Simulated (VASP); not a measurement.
Set up this calculation in VASP 6.6.1, as an ASE script.

- Task: single point
- Functional: r2SCAN
- Dispersion: rVV10
- Potentials or basis: VASP PAW PBE potentials, release 64 (Ni, H)
- Cutoff: 500 eV
- Occupations: gaussian, width 0.1 eV
- Spin: collinear spin, ferromagnetic start
- Starting moments: [1.0, 0.0] μB
- Hubbard terms: Ni d U = 8 eV, J = 0.5 eV
- LDAUTYPE: 2
- Hund's J: 0.5
- k-point spacing: 0.2
- Further INCAR settings: ALGO = Normal; EDIFF = 1.00e-08; ISYM = 1

The system is NiH.

```
Ni H
1.0
     0.00000    1.83867    1.83867
     1.83867    0.00000    1.83867
     1.83867    1.83867    0.00000
Ni H
1 1
Cartesian
  0.0000 0.0000 0.0000
  1.8387 1.8387 1.8387
```

The cell comes from a database or a generator and needn't be the stable form of this composition.

These files were run (other wordings do the same):

run.py

```python
from ase.calculators.vasp import Vasp
from ase.dft.bandgap import bandgap
from ase.spacegroup import crystal

atoms = crystal(
    ['Ni', 'H'],
    basis=[[0.0, 0.0, 0.0], [0.5, 0.0, 0.0]],
    spacegroup=225,
    setting=1,
    cellpar=[3.67734249, 3.67734249, 3.67734249, 90.0, 90.0, 90.0],
    primitive_cell=True,
)
atoms.set_initial_magnetic_moments([1.0, 0.0])
calc = Vasp(
    directory='calc',
    xc='r2scan+rvv10',
    pp='PBE',
    setups='minimal',
    prec='Accurate',
    encut=500,
    ediff=1e-08,
    ismear=0,
    sigma=0.1,
    lreal=False,
    lasph=True,
    nelm=120,
    algo='Normal',
    isif=2,
    lwave=False,
    lcharg=False,
    ispin=2,
    lorbit=11,
    lmaxmix=4,
    ldautype=2,
    ldauprint=1,
    lmixtau=True,
    kspacing=0.2,
    isym=1,
    ldau_luj={'Ni': {'L': 2, 'U': 8, 'J': 0.5}},
)
atoms.calc = calc

print('energy (eV):', atoms.get_potential_energy())
print('free energy (eV):', atoms.get_potential_energy(force_consistent=True))
print('forces (eV/A):')
print(atoms.get_forces())
print('stress (eV/A^3, Voigt):', atoms.get_stress())
print('Fermi level (eV):', calc.get_fermi_level())
print('moment (muB):', atoms.get_magnetic_moment())
print('site moments (muB):', atoms.get_magnetic_moments())
gap, top, bottom = bandgap(calc)
print('band gap (eV):', gap, 'from (spin, k, band)', top, 'to', bottom)
```

Potentials or basis: VASP PAW PBE potentials, release 64 (Ni, H).

Launch:

```sh
$ python run.py
```

It gave:

- Pressure: -23.6 GPa
- Band gap on the k mesh: none (metal or under the smearing width)
- Net moment: 0.00 μB per cell
- Valence electrons inside the program's atomic spheres: Ni 9.74; H 0.52

Caveat: the PAW data sets were made with another functional, which shifts forces and pressure a little; pairwise dispersion overbinds metals, which lowers pressure and volume; the U is typed as a test and isn't derived for this compound.

Wall time 2.2 min on 1 thread of Intel(R) Xeon(R) Platinum 8488C (Sapphire Rapids) (shared host), peak memory 0.2 GiB.
